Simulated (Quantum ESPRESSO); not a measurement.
# Te2Au (C2/m) in Quantum ESPRESSO: band structure with r2SCAN

Aim: the band structure of Te2Au with r2SCAN.

All numbers are computed with Quantum ESPRESSO 7.5; they aren't measurements. Logs are shortened: lines on timing, memory, paths and dates and some standing lists are left out, and cuts for length are marked.

## Step 1: The structure

The structure is monoclinic, space group C2/m (No. 12). Conventional cell: a = 7.195 Å, b = 4.415 Å, c = 5.070 Å, α = 90.00°, β = 90.04°, γ = 90.00°. Au (site symmetry 2/m) is surrounded by 6 Te at 2.67 to 2.98 Å. Te (site symmetry m) has 3 Au at 2.67 to 2.98 Å as nearest neighbours.

## Step 2: Band structure, r2SCAN

pw.in reads:

```
&CONTROL
  calculation = 'scf'
  prefix = 'pwscf'
  outdir = './tmp'
  pseudo_dir = './pseudo'
  tprnfor = .true.
  tstress = .true.
  disk_io = 'low'
/
&SYSTEM
  ibrav = 0
  celldm(1) = 8
  nat = 3
  ntyp = 2
  ecutwfc = 70
  nbnd = 35
  input_dft = 'r2scan'
  occupations = 'smearing'
  smearing = 'fd'
  degauss = 0.00367493
  nosym = .true.
/
&ELECTRONS
  conv_thr = 1d-08
  electron_maxstep = 120
  mixing_beta = 0.5
/
ATOMIC_SPECIES
Au   196.9666 Au_ONCV_PBE-1.2.upf
Te   127.6000 Te_ONCV_PBE-1.2.upf
CELL_PARAMETERS alat
  0.8497507843028  -0.5213990593608   0.0000000000000
  0.8497507843028   0.5213990593608   0.0000000000000
 -0.0007943345893   0.0000000000000   1.1976845328071
ATOMIC_POSITIONS crystal
Au     0.0000000000    0.0000000000    0.0000000000
Te     0.3106500000    0.3106500000    0.7116700000
Te     0.6893500000    0.6893500000    0.2883300000
K_POINTS automatic
6 6 4 0 0 0
```

bands.in reads:

```
&CONTROL
  calculation = 'bands'
  prefix = 'pwscf'
  outdir = './tmp'
  pseudo_dir = './pseudo'
  disk_io = 'low'
  verbosity = 'high'
/
&SYSTEM
  ibrav = 0
  celldm(1) = 8
  nat = 3
  ntyp = 2
  ecutwfc = 70
  nbnd = 35
  input_dft = 'r2scan'
  occupations = 'smearing'
  smearing = 'fd'
  degauss = 0.00367493
  nosym = .true.
/
&ELECTRONS
  conv_thr = 1d-08
  electron_maxstep = 120
  mixing_beta = 0.5
  diago_full_acc = .true.
  startingwfc = 'random'
/
ATOMIC_SPECIES
Au   196.9666 Au_ONCV_PBE-1.2.upf
Te   127.6000 Te_ONCV_PBE-1.2.upf
CELL_PARAMETERS alat
  0.8497507843028  -0.5213990593608   0.0000000000000
  0.8497507843028   0.5213990593608   0.0000000000000
 -0.0007943345893   0.0000000000000   1.1976845328071
ATOMIC_POSITIONS crystal
Au     0.0000000000    0.0000000000    0.0000000000
Te     0.3106500000    0.3106500000    0.7116700000
Te     0.6893500000    0.6893500000    0.2883300000
K_POINTS crystal
60
 0.0000000000  0.0000000000  0.0000000000 1
 0.0714226362  0.0714226362 -0.1302439097 1
 0.1428452724  0.1428452724 -0.2604878194 1
 0.2142679086  0.2142679086 -0.3907317291 1
 0.2856905449  0.2856905449 -0.5209756388 1
 0.3571131811  0.3571131811 -0.6512195486 1
 0.4285358173  0.4285358173 -0.7814634583 1
 0.4999584535  0.4999584535 -0.9117073680 1
 0.3965012816  0.3965012816 -1.0144206613 1
 0.2930441097  0.2930441097 -1.1171339545 1
 0.1895869378  0.1895869378 -1.2198472478 1
 0.0861297659  0.0861297659 -1.3225605411 1
 0.1551081382  0.1551081382 -1.1854671176 1
 0.2240865106  0.2240865106 -1.0483736941 1
 0.2930648829  0.2930648829 -0.9112802706 1
 0.3620432553  0.3620432553 -0.7741868470 1
 0.4310216276  0.4310216276 -0.6370934235 1
 0.5000000000  0.5000000000 -0.5000000000 1
 0.5779825976  0.4220174024 -0.5000000000 1
 0.6559651952  0.3440348048 -0.5000000000 1
 0.3440348048 -0.3440348048  0.5000000000 1
 0.2752278438 -0.2752278438  0.5000000000 1
 0.2064208829 -0.2064208829  0.5000000000 1
 0.1376139219 -0.1376139219  0.5000000000 1
 0.0688069610 -0.0688069610  0.5000000000 1
 0.0000000000  0.0000000000  0.5000000000 1
 0.1142233926  0.1142233926  0.4998932256 1
 0.2284467853  0.2284467853  0.4997864513 1
 0.3426701779  0.3426701779  0.4996796769 1
 0.4568935706  0.4568935706  0.4995729026 1
 0.5711169632  0.5711169632  0.4994661282 1
 0.6853403558  0.6853403558  0.4993593539 1
 0.7995637485  0.7995637485  0.4992525795 1
 0.9137871411  0.9137871411  0.4991458052 1
 0.9138702341  0.9138702341  0.3225605411 1
 0.0862128589 -0.9137871411 -0.4991458052 1
 0.1896700308 -0.8103299692 -0.3964325119 1
 0.2931272027 -0.7068727973 -0.2937192186 1
 0.3965843746 -0.6034156254 -0.1910059253 1
 0.5000415465 -0.4999584535 -0.0882926320 1
 0.5000000000 -0.5000000000  0.0000000000 1
 0.4375000000 -0.4375000000  0.0000000000 1
 0.3750000000 -0.3750000000  0.0000000000 1
 0.3125000000 -0.3125000000  0.0000000000 1
 0.2500000000 -0.2500000000  0.0000000000 1
 0.1875000000 -0.1875000000  0.0000000000 1
 0.1250000000 -0.1250000000  0.0000000000 1
 0.0625000000 -0.0625000000  0.0000000000 1
 0.0000000000  0.0000000000  0.0000000000 1
 0.0833333333  0.0000000000 -0.0833333333 1
 0.1666666667  0.0000000000 -0.1666666667 1
 0.2500000000  0.0000000000 -0.2500000000 1
 0.3333333333  0.0000000000 -0.3333333333 1
 0.4166666667  0.0000000000 -0.4166666667 1
 0.5000000000  0.0000000000 -0.5000000000 1
 0.5000000000  0.0000000000  0.0000000000 1
 0.3750000000  0.0000000000  0.0000000000 1
 0.2500000000  0.0000000000  0.0000000000 1
 0.1250000000  0.0000000000  0.0000000000 1
 0.0000000000  0.0000000000  0.0000000000 1
```

Potentials or basis: SG15 PBE 1.2.

On the command line:

```bash
> OMP_NUM_THREADS=1 mpirun -n 2 pw.x -nk 2 -in pw.in > pw.out
> OMP_NUM_THREADS=1 mpirun -n 2 pw.x -nk 2 -in bands.in > bands.out
```

pw.out:

```text
This program is part of the open-source Quantum ESPRESSO suite
     for quantum simulation of materials; please cite
         "P. Giannozzi et al., J. Phys.:Condens. Matter 21 395502 (2009);
         "P. Giannozzi et al., J. Phys.:Condens. Matter 29 465901 (2017);
         "P. Giannozzi et al., J. Chem. Phys. 152 154105 (2020);
     in publications or presentations arising from this work. More details at

     IMPORTANT: XC functional enforced from input :
     Exchange-correlation= R2SCAN
                           (   0   0   0   0   0 497 498)
     Any further DFT definition will be discarded
     Please, verify this is what you really want

     K-points division:     npool     =       2
     Subspace diagonalization in iterative solution of the eigenvalue problem:
     a serial algorithm will be used

     G-vector sticks info
     --------------------
     sticks:   dense  smooth     PW     G-vecs:    dense   smooth      PW
     Sum        1271    1271    375                43053    43053    6829

     Using Slab Decomposition

     bravais-lattice index     =            0
     lattice parameter (alat)  =       8.0000  a.u.
     unit-cell volume          =     543.3807 (a.u.)^3
     number of atoms/cell      =            3
     number of atomic types    =            2
     number of electrons       =        51.00
     number of Kohn-Sham states=           35
     kinetic-energy cutoff     =      70.0000  Ry
     charge density cutoff     =     280.0000  Ry
     scf convergence threshold =      1.0E-08
     mixing beta               =       0.5000
     number of iterations used =            8  plain     mixing
     Exchange-correlation= R2SCAN
                           (   0   0   0   0   0 497 498)

     celldm(1)=   8.000000  celldm(2)=   0.000000  celldm(3)=   0.000000
     celldm(4)=   0.000000  celldm(5)=   0.000000  celldm(6)=   0.000000

     crystal axes: (cart. coord. in units of alat)
               a(1) = (   0.849751  -0.521399   0.000000 )
               a(2) = (   0.849751   0.521399   0.000000 )
               a(3) = (  -0.000794   0.000000   1.197685 )

     reciprocal axes: (cart. coord. in units 2 pi/alat)
               b(1) = (  0.588408 -0.958958  0.000390 )
               b(2) = (  0.588408  0.958958  0.000390 )
               b(3) = ( -0.000000  0.000000  0.834944 )

     PseudoPot. # 1 for Au read from file:
     Au_ONCV_PBE-1.2.upf
     Pseudo is Norm-conserving, Zval = 19.0
     Generated using ONCVPSP code by D. R. Hamann
     Using radial grid of  602 points,  8 beta functions with:
                l(1) =   0
                l(2) =   0
                l(3) =   1
                l(4) =   1
                l(5) =   2
                l(6) =   2
                l(7) =   3
                l(8) =   3

     PseudoPot. # 2 for Te read from file:
     Te_ONCV_PBE-1.2.upf
     Pseudo is Norm-conserving, Zval = 16.0
     Generated using ONCVPSP code by D. R. Hamann
     Using radial grid of  602 points,  6 beta functions with:
                l(1) =   0
                l(2) =   0
                l(3) =   1
                l(4) =   1
                l(5) =   2
                l(6) =   2

     atomic species   valence    mass     pseudopotential
     Au               19.00   196.96660     Au( 1.00)
     Te               16.00   127.60000     Te( 1.00)

     No symmetry found

   Cartesian axes

     site n.     atom                  positions (alat units)
         1        Au     tau(   1) = (   0.0000000   0.0000000   0.0000000  )
         2        Te     tau(   2) = (   0.5273849  -0.0000000   0.8523562  )
         3        Te     tau(   3) = (   1.1713224  -0.0000000   0.3453284  )

     number of k points=    76  Fermi-Dirac smearing, width (Ry)=  0.0037
                       cart. coord. in units 2pi/alat
        k(    1) = (   0.0000000   0.0000000   0.0000000), wk =   0.0138889
        k(    2) = (   0.0000000   0.0000000   0.2087361), wk =   0.0277778
        k(    3) = (   0.0000000   0.0000000  -0.4174722), wk =   0.0138889
        k(    4) = (   0.0980680   0.1598264   0.0000650), wk =   0.0277778
        k(    5) = (   0.0980680   0.1598264   0.2088011), wk =   0.0277778
        k(    6) = (   0.0980680   0.1598264  -0.4174072), wk =   0.0277778
[... 68 lines left out ...]
        k(   75) = (  -0.5884078   0.0000000   0.2083459), wk =   0.0277778
        k(   76) = (  -0.5884078   0.0000000  -0.4178624), wk =   0.0138889

     Dense  grid:    43053 G-vectors     FFT dimensions: (  45,  45,  54)

     WARNING: libxc functional with ID  497 depends
      on external parameters: check the user_guide of
      QE if you need to modify them or to check their
      default values.

     WARNING: libxc functional with ID  498 depends
      on external parameters: check the user_guide of
      QE if you need to modify them or to check their
      default values.

     Initial potential from superposition of free atoms

     starting charge      50.8999, renormalised to      51.0000
     Starting wfcs are random

     Self-consistent Calculation

     iteration #  1     ecut=    70.00 Ry     beta= 0.50
     Davidson diagonalization with overlap
     ethr =  1.00E-02,  avg # of iterations =  9.7

     total energy              =    -622.35542029 Ry
     estimated scf accuracy    <     103.59059122 Ry

     iteration #  2     ecut=    70.00 Ry     beta= 0.50
     Davidson diagonalization with overlap
     ethr =  1.00E-02,  avg # of iterations =  1.0

     total energy              =    -622.60513846 Ry
     estimated scf accuracy    <      29.15256960 Ry

     iteration #  3     ecut=    70.00 Ry     beta= 0.50
     Davidson diagonalization with overlap
     ethr =  1.00E-02,  avg # of iterations =  1.0

     total energy              =    -622.61039967 Ry
     estimated scf accuracy    <       0.14539505 Ry

     iteration #  4     ecut=    70.00 Ry     beta= 0.50
     Davidson diagonalization with overlap
     ethr =  2.85E-04,  avg # of iterations =  2.3

     total energy              =    -622.61504959 Ry
     estimated scf accuracy    <       0.01260398 Ry

     iteration #  5     ecut=    70.00 Ry     beta= 0.50
     Davidson diagonalization with overlap
     ethr =  2.47E-05,  avg # of iterations =  6.4
[... 15 lines left out ...]
     total energy              =    -622.61635408 Ry
     estimated scf accuracy    <       0.00000205 Ry

     iteration #  8     ecut=    70.00 Ry     beta= 0.50
     Davidson diagonalization with overlap
     ethr =  4.02E-09,  avg # of iterations =  1.7

     total energy              =    -622.61635416 Ry
     estimated scf accuracy    <       0.00000010 Ry

     iteration #  9     ecut=    70.00 Ry     beta= 0.50
     Davidson diagonalization with overlap
     ethr =  2.03E-10,  avg # of iterations =  2.1

     total energy              =    -622.61635418 Ry
     estimated scf accuracy    <       0.00000002 Ry

     iteration # 10     ecut=    70.00 Ry     beta= 0.50
     Davidson diagonalization with overlap
     ethr =  4.75E-11,  avg # of iterations =  1.7

     End of self-consistent calculation

          k = 0.0000 0.0000 0.0000 (  5377 PWs)   bands (ev):

   -96.4682 -46.8283 -46.6083 -46.5791 -24.4158 -24.3967 -24.3840 -24.3697
   -24.3677 -24.3545 -24.3518 -24.3489 -24.3436 -24.3390  -1.4658   1.8977
     6.0804   6.7183   6.7965   8.0123   8.0569   8.9317  11.4262  11.4626
    12.4869  12.5707  13.4221  15.4328  15.9983  17.8575  20.2209  21.9411
    22.2445  22.3398  22.5733

          k = 0.0000 0.0000 0.2087 (  5370 PWs)   bands (ev):

   -96.4682 -46.8283 -46.6083 -46.5791 -24.4133 -24.3962 -24.3837 -24.3710
   -24.3692 -24.3570 -24.3512 -24.3487 -24.3416 -24.3396  -1.1573   1.0996
     6.6080   6.9040   7.0213   7.9895   8.0748   9.1297  10.8348  11.1806
    12.0901  13.1773  13.2458  15.7648  16.9467  17.6200  19.1544  20.5537
    20.8260  21.0318  23.1152

          k = 0.0000 0.0000-0.4175 (  5390 PWs)   bands (ev):

   -96.4682 -46.8283 -46.6083 -46.5791 -24.4104 -24.3957 -24.3835 -24.3747
   -24.3685 -24.3592 -24.3502 -24.3490 -24.3408 -24.3395  -0.4852   0.0558
     6.6726   7.0247   7.6160   7.9675   8.1412  10.1462  10.3259  10.4113
    11.0121  13.6875  13.6948  16.9961  17.1436  17.4438  18.1430  19.8595
    20.0203  20.4910  20.9528

          k = 0.0981 0.1598 0.0001 (  5378 PWs)   bands (ev):

   -96.4682 -46.8284 -46.6084 -46.5791 -24.4128 -24.3953 -24.3848 -24.3726
   -24.3658 -24.3556 -24.3519 -24.3504 -24.3423 -24.3389  -1.2310   1.6843
     6.3063   6.8310   7.0752   7.9499   8.0372   8.7724  10.0194  10.7732
    11.3705  13.4218  13.9434  16.2908  16.6894  18.0557  19.9341  20.5225
    21.2796  21.5443  23.2385
[... 555 lines left out ...]
   -96.4682 -46.8290 -46.6086 -46.5793 -24.4162 -24.3988 -24.3767 -24.3677
   -24.3638 -24.3592 -24.3518 -24.3471 -24.3443 -24.3402  -0.1441   1.1594
     5.6184   7.5376   7.8268   8.0636   8.0792   8.5672   8.7984   8.8592
    10.2283  12.4562  14.1230  15.7663  17.2932  17.8340  18.1615  22.3990
    23.5279  23.6347  25.3000

          k =-0.5884 0.0000 0.2083 (  5370 PWs)   bands (ev):

   -96.4682 -46.8290 -46.6086 -46.5793 -24.4136 -24.3974 -24.3780 -24.3673
   -24.3669 -24.3604 -24.3513 -24.3468 -24.3438 -24.3401  -0.0564   1.1127
     5.8720   7.2656   7.2796   8.0782   8.0823   8.4689   8.7156   9.2899
    10.2130  12.7739  13.1691  15.5022  17.5799  19.8990  20.1573  22.3269
    23.1490  24.0337  24.8980

          k =-0.5884 0.0000-0.4179 (  5396 PWs)   bands (ev):

   -96.4682 -46.8290 -46.6086 -46.5793 -24.4107 -24.3959 -24.3794 -24.3710
   -24.3646 -24.3636 -24.3508 -24.3466 -24.3418 -24.3413   0.0457   1.0492
     6.2816   7.1009   7.2592   7.2632   8.0791   8.1491   8.5225  10.5564
    11.0892  11.1953  12.2405  17.2301  18.4752  20.5724  21.5406  21.8744
    23.4439  24.1301  24.7094

     the Fermi energy is    12.5597 ev

!    total energy              =    -622.61635418 Ry
     estimated scf accuracy    <          4.1E-09 Ry
     smearing contrib. (-TS)   =      -0.00125787 Ry
     internal energy E=F+TS    =    -622.61509631 Ry

     The total energy is F=E-TS. E is the sum of the following terms:
     one-electron contribution =    -289.26551147 Ry
     hartree contribution      =     157.25496181 Ry
     xc contribution           =     -60.74982589 Ry
     ewald contribution        =    -429.85472076 Ry

     convergence has been achieved in  10 iterations

     Forces acting on atoms (cartesian axes, Ry/au):

     atom    1 type  1   force =     0.00000115    0.00000164   -0.00001694
     atom    2 type  2   force =     0.00448716   -0.00000077    0.00033370
     atom    3 type  2   force =    -0.00448831   -0.00000087   -0.00031677

     Total force =     0.006363     Total SCF correction =     0.000116

     Computing stress (Cartesian axis) and pressure

          total   stress  (Ry/bohr**3)                   (kbar)     P=       -3.06
   0.00007458  -0.00000000  -0.00007550           10.97       -0.00      -11.11
  -0.00000000  -0.00013803  -0.00000000           -0.00      -20.31       -0.00
  -0.00007550  -0.00000000   0.00000097          -11.11       -0.00        0.14

=------------------------------------------------------------------------------=
   JOB DONE.
=------------------------------------------------------------------------------=
```

Wall time 12 min (2 MPI ranks of Arm Neoverse V1, shared host); peak memory 0.44 GiB.

What came out:

- Free energy: -8471.1270 eV
- Pressure: -0.3 GPa
- Largest force: 0.116 eV/Å
- Band gap on the k mesh: none (metal or under the smearing width)

Forces in eV/Å, atoms in the order of the input:
```
Au   0.000  0.000  0.000
Te   0.115  0.000  0.009
Te  -0.115  0.000 -0.008
```

Stress tensor (GPa, compression positive):
```
 1.10  0.00 -1.11
 0.00 -2.03  0.00
-1.11  0.00  0.01
```

Levels at the corners of the path, in eV from the Fermi level:
```csv
point,band 21,band 22,band 23,band 24,band 25,band 26,band 27,band 28,band 29,band 30
Γ,-4.50,-3.63,-1.13,-1.10,-0.07,0.01,0.86,2.87,3.44,5.30
Y,-4.48,-3.96,-3.88,-3.40,-2.57,0.17,1.33,3.00,4.64,5.82
F,-4.56,-3.37,-2.11,-1.68,-0.49,0.24,0.70,3.53,4.65,5.78
L,-4.48,-4.41,-4.04,-2.00,-1.47,-1.36,-0.32,4.67,5.92,8.01
I,-4.60,-4.38,-4.15,-3.69,-3.49,1.79,2.15,4.93,6.19,7.09
I1,-4.60,-4.38,-4.15,-3.69,-3.49,1.79,2.15,4.93,6.19,7.09
Z,-4.42,-2.41,-2.23,-2.15,-1.55,1.13,1.14,4.44,4.58,4.88
H,-4.47,-3.02,-2.10,-2.07,-1.00,0.65,0.83,3.53,4.81,5.26
F1,-4.56,-3.37,-2.11,-1.68,-0.49,0.24,0.70,3.53,4.65,5.78
H1,-4.47,-3.02,-2.10,-2.07,-1.00,0.65,0.83,3.53,4.81,5.26
Y1,-4.48,-3.96,-3.88,-3.40,-2.57,0.17,1.33,3.00,4.64,5.82
X,-4.48,-3.99,-3.76,-3.70,-2.33,-0.10,1.56,3.21,4.73,5.27
Γ,-4.50,-3.63,-1.13,-1.10,-0.07,0.01,0.86,2.87,3.44,5.30
N,-4.36,-4.26,-4.14,-1.94,-0.89,0.00,0.84,3.66,4.67,7.31
M,-4.22,-3.73,-3.57,-3.32,-2.39,-1.26,1.75,4.13,5.66,5.84
Γ,-4.50,-3.63,-1.13,-1.10,-0.07,0.01,0.86,2.87,3.44,5.30
```

Caveat: the potentials were made for another functional, which shifts forces and pressure; spin-orbit coupling is left out, which moves the levels of the heavy elements.
